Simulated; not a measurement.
# Electric field gradients in CaPH3O4

The cell is a computed structure from the Materials Project (it need not be an observed phase), atoms as given.

```yaml
crystal:
  lattice:
    - [7.74876, 0.00000, 0.00000]
    - [0.00000, 6.79295, 0.00000]
    - [-2.74505, 0.00000, 7.49233]
  atoms:
    - { symbol: Ca, position: [0.38976, 0.87156, 0.64811] }
    - { symbol: Ca, position: [0.61023, 0.37156, 0.85189] }
    - { symbol: Ca, position: [0.61023, 0.12844, 0.35190] }
    - { symbol: Ca, position: [0.38976, 0.62844, 0.14810] }
    - { symbol: H, position: [0.18713, 0.94568, 0.27766] }
    - { symbol: H, position: [0.81286, 0.44568, 0.22234] }
    - { symbol: H, position: [0.81286, 0.05432, 0.72234] }
    - { symbol: H, position: [0.18713, 0.55432, 0.77766] }
    - { symbol: H, position: [0.00347, 0.91888, 0.32071] }
    - { symbol: H, position: [0.99652, 0.41888, 0.17929] }
    - { symbol: H, position: [0.99652, 0.08112, 0.67929] }
    - { symbol: H, position: [0.00347, 0.58112, 0.82071] }
    - { symbol: H, position: [0.11410, 0.22630, 0.99075] }
    - { symbol: H, position: [0.88591, 0.72630, 0.50925] }
    - { symbol: H, position: [0.88591, 0.77370, 0.00925] }
    - { symbol: H, position: [0.11410, 0.27370, 0.49075] }
    - { symbol: P, position: [0.72416, 0.86630, 0.01098] }
    - { symbol: P, position: [0.27584, 0.36629, 0.48902] }
    - { symbol: P, position: [0.27584, 0.13370, 0.98902] }
    - { symbol: P, position: [0.72416, 0.63370, 0.51098] }
    - { symbol: O, position: [0.13920, 0.90478, 0.37249] }
    - { symbol: O, position: [0.56724, 0.78954, 0.45815] }
    - { symbol: O, position: [0.43276, 0.21046, 0.54185] }
    - { symbol: O, position: [0.56724, 0.71046, 0.95815] }
    - { symbol: O, position: [0.67555, 0.47557, 0.36148] }
    - { symbol: O, position: [0.32445, 0.97557, 0.13852] }
    - { symbol: O, position: [0.32445, 0.52443, 0.63852] }
    - { symbol: O, position: [0.67555, 0.02443, 0.86148] }
    - { symbol: O, position: [0.76551, 0.55235, 0.69962] }
    - { symbol: O, position: [0.23449, 0.05235, 0.80038] }
    - { symbol: O, position: [0.23449, 0.44765, 0.30038] }
    - { symbol: O, position: [0.76551, 0.94765, 0.19962] }
    - { symbol: O, position: [0.86080, 0.09522, 0.62751] }
    - { symbol: O, position: [0.13920, 0.59522, 0.87249] }
    - { symbol: O, position: [0.43276, 0.28954, 0.04185] }
    - { symbol: O, position: [0.86080, 0.40478, 0.12751] }
```

Atoms are numbered from 1 in the order listed; like atoms form one site, named after its first atom.

Level of theory: DFT, r2SCAN, plane waves and PAW, scalar-relativistic, 500 eV cutoff, Γ-centred 3×4×3 k-points, Fermi–Dirac smearing 0.02 eV.

Conventions: |V_zz| ≥ |V_yy| ≥ |V_xx|, η = (V_xx − V_yy)/V_zz, C_Q = eQV_zz/h. Directions are in the Cartesian axes of the cell vectors above, for the atom listed; none is given where the gradient is under 0.02 or η is above 0.95.

```tsv
site	first atom	first shell	V_zz (10²¹ V/m²)	η	direction of V_zz (x, y, z)
Ca	1	7 O at 2.33–2.62 Å	-2.01	0.40	-0.26 0.77 0.58
H5	5	1 O at 0.99 Å; also 1 O at 1.79 Å	3.15	0.15	-0.64 -0.28 0.72
H9	9	1 O at 0.99 Å; also 1 O at 1.77 Å	3.03	0.15	0.93 -0.08 0.36
H13	13	1 P at 1.41 Å	1.66	0.02	0.90 -0.44 -0.01
P	17	1 H at 1.41 Å, 3 O at 1.53–1.56 Å	-1.77	0.97	–
O21	21	2 H at 0.99 Å, angle 106°; also 1 Ca at 2.39 Å	-14.26	0.74	-0.04 0.95 0.32
O22	22	1 P at 1.56 Å; also 3 Ca at 2.44–2.62 Å	8.08	0.09	0.70 -0.67 0.25
O25	25	1 P at 1.55 Å; also 1 H at 1.79 Å, 2 Ca at 2.41–2.51 Å	7.86	0.13	-0.05 0.67 0.74
O29	29	1 P at 1.53 Å; also 1 H at 1.77 Å, 1 Ca at 2.33 Å	7.98	0.27	-0.09 -0.34 0.93
```

At H13, O22, O25 and O29 V_zz points along its bond to P (within 3°) in each case. At H5 and H9 V_zz points along its bond to O (within 2°) in each case. At O21 V_zz stands upright on the plane of its two bonds (within 1°).

The largest force is 0.6 eV/Å, so the atoms aren't at the calculated equilibrium and relaxing them would move these values. The lattice is static: at room temperature water may turn and average the couplings of its hydrogen. Where η is near 1 the sign of V_zz means little.

The run behind this (36 atoms in its input) took 3 min of wall time on one thread of Arm Neoverse V1. The command was `dft run input.yaml --threads 1 --pin off --max-ram 2560MiB --backend cpu --events-out ev --progress --plain --runs-dir out`. The host was shared, and the program was a development build.
